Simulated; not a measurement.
# GaAs (Imm2): settings compared, part 2 of 2

### 3 Phonons, PBEsol

File input.yaml:

```yaml
crystal:
  lattice:
    - [-2.47805, 2.631704, 1.484833]
    - [2.47805, -2.631704, 1.484833]
    - [2.47805, 2.631704, -1.484833]
  atoms:
    - { symbol: As, position: [0.952416, 0.952416, 0.0] }
    - { symbol: Ga, position: [0.602063, 0.102063, 0.5] }
hamiltonian:
  xc: pbesol
  pseudopotentials: { kind: paw }
kpoints:
  mp_grid: { grid: [7, 7, 7] }
scf:
  occupations: { method: fermi_dirac, width: 0.05 }
phonons:
  method: dfpt
```

Potentials or basis: built-in PAW.

Started as:

```bash
$ dft run input.yaml --threads 2 --pin off --max-ram 5632MiB --backend cpu --events-out ev --progress --plain --runs-dir out
```

Log:

```text
Warning: RAYON_NUM_THREADS=2 ignored (pool sized by the plan → 2); use --threads N
zone centre: on kpoints.mp_grid the ground state, and the responses unless they are solved on pairs of k-points, stand on 64 of the mesh's 343 k-points, reduced under 4 symmetry operations, with k and −k counted as one. Each operation leaves every solved displacement unchanged or reverses it
Engine: dft, x86_64-unknown-linux-gnu
Pseudopotentials: kind: paw
Pseudopotential: As, paw, valence charge 15, recommended cutoff 420 eV (normal), As.paw
Pseudopotential: Ga, paw, valence charge 13, recommended cutoff 420 eV (normal), Ga.paw
Functional definition: PBEsol
  exchange = pbesol_x
  correlation = pbesol_c
Crystal: 2 atoms, lattice volume = 38.733 Å³
Basis set: ecut = 420 eV, 777 PW (Γ), exchange–correlation on 54×54×54 points (8 copies of the dense FFT grid, shifted against one another)
Bands: 18, of which v1, the nominal top of the filled ones, is band 14 counted from 1 (13 counted from 0)
Symmetry: 4 space group operations
k-points: 64 of 343 (time reversal used)
Non-local potential: As, projectors of the file, l = 0: 2, l = 1: 2, l = 2: 3, l = 3: 1
Non-local potential: Ga, projectors of the file, l = 0: 2, l = 1: 2, l = 2: 3, l = 3: 1
PAW form: soft (Blöchl's): semilocal exchange-correlation on the pseudo side does not see the compensation charge
PAW frozen core: As, regenerated for the run's functional, and the local potential with it (the file was generated under x = pbe(κ = 0.804, μ = 0.2195149727645171), c = pbe(β = 0.06672455060314922))
PAW frozen core: Ga, regenerated for the run's functional, and the local potential with it (the file was generated under x = pbe(κ = 0.804, μ = 0.2195149727645171), c = pbe(β = 0.06672455060314922))
PAW one-centre angular grid: As, 590 points (default); XC on 64 Gauss nodes
PAW one-centre angular grid: Ga, 590 points (default); XC on 64 Gauss nodes
Initial density: superposition of atomic densities (neutral atoms: chi_scale 0, normalization atom), corrected by the library's trained network
Initial wavefunctions: pseudopotential atomic-orbital guess
Functional: x = pbesol(κ = 0.804, μ = 0.12345679012345678), c = pbesol(β = 0.046)
SCF iter   1: F=—  HF=-8556.290030 eV  |F-HF|=—  |Δ(HF+E_count)|=         —  Δρ=3.73e-3  dr2=5.76e-3  ethr=1.77e-3  ⟨swp⟩=5.6  Hψ=5331  notcnv=0
preconditioner: auto → Kerker (q_TF=auto, 2.585 Å⁻¹)  [metal: Δε(μ)=0.110 eV  Ē_g=15.074 eV  σ=0.050 eV  W_gap=0.43  n_scr=16 (ndim 8)  ℏωp=25.3 eV  f_vac=0.000  D(μ)=0.39/eV (n_scr^D=0)]
SCF iter   2: F=—  HF=-8556.288039 eV  |F-HF|=—  |Δ(HF+E_count)|=   1.99e-3  Δρ=1.93e-3  dr2=1.97e-3  ethr=2.06e-5  ⟨swp⟩=2.3  Hψ=2513  notcnv=0
SCF iter   3: F=—  HF=-8556.287598 eV  |F-HF|=—  |Δ(HF+E_count)|=   4.41e-4  Δρ=7.23e-4  dr2=2.84e-4  ethr=7.02e-6  ⟨swp⟩=1.5  Hψ=1201  notcnv=0
SCF iter   4: F=—  HF=-8556.287511 eV  |F-HF|=—  |Δ(HF+E_count)|=   8.66e-5  Δρ=2.65e-4  dr2=1.63e-5  ethr=1.01e-6  ⟨swp⟩=2.0  Hψ=1723  notcnv=0
SCF iter   5: F=—  HF=-8556.287511 eV  |F-HF|=—  |Δ(HF+E_count)|=   1.51e-7  Δρ=6.74e-5  dr2=1.75e-6  ethr=5.81e-8  ⟨swp⟩=2.0  Hψ=1726  notcnv=0
SCF iter   6: F=—  HF=-8556.287507 eV  |F-HF|=—  |Δ(HF+E_count)|=   3.79e-6  Δρ=2.17e-5  dr2=1.49e-7  ethr=6.26e-9  ⟨swp⟩=2.0  Hψ=2044  notcnv=0
SCF iter   7: F=—  HF=-8556.287508 eV  |F-HF|=—  |Δ(HF+E_count)|=   6.45e-8  Δρ=8.06e-6  dr2=2.13e-8  ethr=5.31e-10  ⟨swp⟩=2.0  Hψ=2046  notcnv=0
SCF iter   8: F=—  HF=-8556.287508 eV  |F-HF|=—  |Δ(HF+E_count)|=   7.61e-9  Δρ=1.24e-6  dr2=7.12e-10  ethr=7.61e-11  ⟨swp⟩=2.0  Hψ=2034  notcnv=0
SCF iter   9: F=—  HF=-8556.287508 eV  |F-HF|=—  |Δ(HF+E_count)|=  1.00e-10  Δρ=3.06e-7  dr2=2.48e-11  ethr=2.54e-12  ⟨swp⟩=2.0  Hψ=1739  notcnv=0
SCF iter  10: F=-8556.287508 eV  HF=-8556.287508 eV  |F-HF|=1.82e-12  |Δ(HF+E_count)|=  5.46e-12  Δρ=4.83e-8  dr2=7.88e-13  ethr=1.00e-12  ⟨swp⟩=5.2  Hψ=5034  notcnv=0
SCF 1 converged in 10 iterations: F = -8556.287508 eV  dr2 = 7.88e-13
DFPT response loops at Γ: preconditioner auto → Kerker (q_TF=auto, 2.585 Å⁻¹) (partly filled bands, converged f_vac=0.000); β = 1.00, the filter's whole step (`scf.mixing.beta` (0.50) is not read by the response loops under this deck's `scf.mixing.preconditioner`; to damp them name `kerker` or `kerker_dos`, under which they read `scf.mixing.beta`, and type it under 1.00, their step now; both keys bind the ground state too); Broyden in place of MSR1
SCF converged after 10 iterations
Free energy (F): -8556.287508 eV
Harris-Foulkes:  -8556.287508 eV  (|F-HF|=1.82e-12)
Internal energy: -8556.284303 eV  (E = F + TS)
E sigma→0 (E₀):  -8556.285905 eV
Entropy (-TS):   -0.003204 eV (-1.602 meV/atom)
Fermi energy:    10.462257 eV
--- Per-component energies (eV) ---
  E_band       = -256.774701
  E_kinetic    = 217.244106
  E_local      = -3348.455627  (includes V_loc(G=0)·N_el)
  E_nonlocal   = -244.015424
  E_hartree    = 1715.986325
  E_xc         = -147.246244
  E_vxc        = -137.230100  (∫ρ·V_xc dr)
  E_paw        = -3740.143201  (= ΣΔE_a)
  E_vpaw       = -176.290217  (= ΣTr[D̂ρ^β])
  E_aug_tail   = -0.000104  (compensation charges beyond the density's cutoff)
  E_ewald      = -3011.483541
  E_core_change = 1.829407  (= ΣΔE_core)
  E_smearing   = -0.003204  (= −TS)
  E_closure    = 0.000000  (closes the sum)
  Σ components = -8556.287508   (vs F -8556.287508, Δ=0.00e0)
--- Band table (eV; the first three rows and the last of 64) ---
  k-point 0: bands = ["-25.3756", "-25.3399", "-25.3246", "-25.2831", "-25.2807", "-4.5084", "-4.3626", "-4.3528", "-4.3212", "-4.2998", "-2.9800", "7.4167", "8.1599", "8.5245", "14.3908", "14.6915", "18.0698", "19.0422"]
  k-point 1: bands = ["-25.3756", "-25.3398", "-25.3245", "-25.2832", "-25.2803", "-4.5032", "-4.3596", "-4.3577", "-4.3211", "-4.2986", "-2.7943", "5.5739", "8.5748", "9.7792", "14.5245", "15.3148", "16.8020", "18.0705"]
  k-point 2: bands = ["-25.3756", "-25.3397", "-25.3244", "-25.2834", "-25.2795", "-4.4945", "-4.3736", "-4.3481", "-4.3220", "-4.2950", "-2.2727", "3.5091", "9.1751", "11.1029", "13.9819", "14.9099", "15.9732", "18.5538"]
  k-point 63: bands = ["-25.3756", "-25.3392", "-25.3238", "-25.2847", "-25.2772", "-4.5332", "-4.4892", "-4.3109", "-4.3046", "-4.2876", "-0.4038", "3.7080", "4.9046", "6.4092", "13.3234", "16.7518", "20.6741", "20.7606"]
--- Phonons (Γ-DFPT): 6 representative perturbations + reference, on 64 of 343 k-points (Σ response iterations 19) ---
  k mesh reduced under 4 symmetry operations, with k and −k counted as one. Each operation leaves every solved displacement unchanged or reverses it
  ASR residual: 6.011e-5 → 0.000e0 eV/Å²; symmetrization residual: 1.796e-5 eV/Å²
  ASR residual per site (eV/Å²): 2.82e-5 6.01e-5
  Γ frequencies (cm⁻¹): 0.00 0.00 0.00 67.22 142.08 157.34
  non-analytic LO–TO correction: not included (Born effective charges unavailable; polar crystals: no LO–TO splitting at Γ)
```

second_order_force_constants.tsv:

```text
# format = dft-second-order-force-constants/2
# a1_ang = -2.47805e0 2.631704e0 1.484833e0
[... 26 lines left out ...]
0	1	0	0	0	1	-2.680846593485626e0	1.5777218104420236e-30	-1.4988357199199224e-29	1.5777218104420236e-30	-3.2878570380247267e0	-2.158274653539904e-16	-1.4988357199199224e-29	-2.158274653539904e-16	-6.001449321534642e-1
1	0	0	0	0	0	-2.680846593485626e0	1.5777218104420236e-30	-1.4988357199199224e-29	1.5777218104420236e-30	-3.2878570380247267e0	-2.158274653539904e-16	-1.4988357199199224e-29	-2.158274653539904e-16	-6.001449321534642e-1
1	1	0	0	0	1	2.680846593485626e0	-1.5777218104420236e-30	1.4988357199199224e-29	-1.5777218104420236e-30	3.2878570380247267e0	2.158274653539904e-16	1.4988357199199224e-29	2.158274653539904e-16	6.001449321534642e-1
```

Wall time 16 s (2 threads of AMD EPYC 7R43 (Zen 3), shared host); peak memory 0.53 GiB.

Results:

```yaml
Free_energy: -8556.2875 eV
Band_gap_on_the_k_mesh: none (metal or under the smearing width)
Highest_phonon_frequency_at_Γ: 157 cm⁻¹
```

Phonon frequencies in cm⁻¹ (negative: imaginary):
```csv
q point,frequencies
"(0.000, 0.000, 0.000)",0 0 0 67 142 157
```

Caveat: the PAW data sets come from PBE, with cores solved anew for the run's functional, which leaves a small shift of forces and pressure.

### 4 Elastic constants, PBEsol

Changes to input.yaml since step 3:

```diff
@@ -15,3 +15,7 @@
   occupations: { method: fermi_dirac, width: 0.05 }
-phonons:
-  method: dfpt
+output:
+  forces: true
+  stress: true
+elastic:
+  mode: relaxed_ion
+  stencil: two_point
```

Started as:

```bash
$ dft run input.yaml --threads 2 --pin off --max-ram 5632MiB --backend cpu --events-out ev --progress --plain --runs-dir out
```

Run time: 1.8 min. Hardware: 2 threads of AMD EPYC 7R43 (Zen 3), shared host; peak memory 0.45 GiB.

The run converged. Its results:

- Free energy: -8556.2877 eV
- Pressure: -3.7 GPa
- Band gap on the k mesh: none (metal or under the smearing width)
- Voigt bulk modulus: 61 GPa

Stress tensor (GPa, compression positive):
```
-1.01  0.00  0.00
 0.00 -2.38  0.00
 0.00  0.00 -7.61
```

Levels at points of the mesh, in eV from the Fermi level:
| k point | band 12 | band 13 | band 14 | band 15 | band 16 | band 17 |
| --- | --- | --- | --- | --- | --- | --- |
| (0.00, 0.00, 0.00) | -3.04 | -2.31 | -1.92 | 3.93 | 4.23 | 7.58 |

Elastic tensor in Voigt notation (GPa, in the Cartesian axes of the cell as first typed):
```
108  42  55   0   0   0
 41 154  24   0   0   0
 48  19  57   0   0   0
  0   0   0  47   0   0
  0   0   0   0  30   0
  0   0   0   0   0  72
```

Caveat: the cell is more than 3 GPa from zero pressure, which shifts response properties; elastic constants of metals need much finer meshes, so these are rough; the PAW data sets come from PBE, with cores solved anew for the run's functional, which leaves a small shift of forces and pressure.

### 5 Summary

```csv
task,level,atoms under strain,gap on the mesh (eV),pressure (GPa)
elastic constants,PBE,relaxed,none,0.0
phonons,PBEsol,-,none,-
elastic constants,PBEsol,relaxed,none,-3.7
```

Alike in all rows: potentials or basis built-in PAW; no spin polarisation; cell as given; k mesh 7 × 7 × 7; cutoff (eV) 420; smearing fermi-dirac 0.05 eV.

Every run on the cell as given and a fine mesh finds a metal.

Caveats: elastic constants of metals need much finer meshes, so these are rough (some runs); the PAW data sets come from PBE, with cores solved anew for the run's functional, which leaves a small shift of forces and pressure (some runs); the cell is more than 3 GPa from zero pressure, which shifts response properties (some runs).

Absolute energies hang on the potentials; compare differences alone.
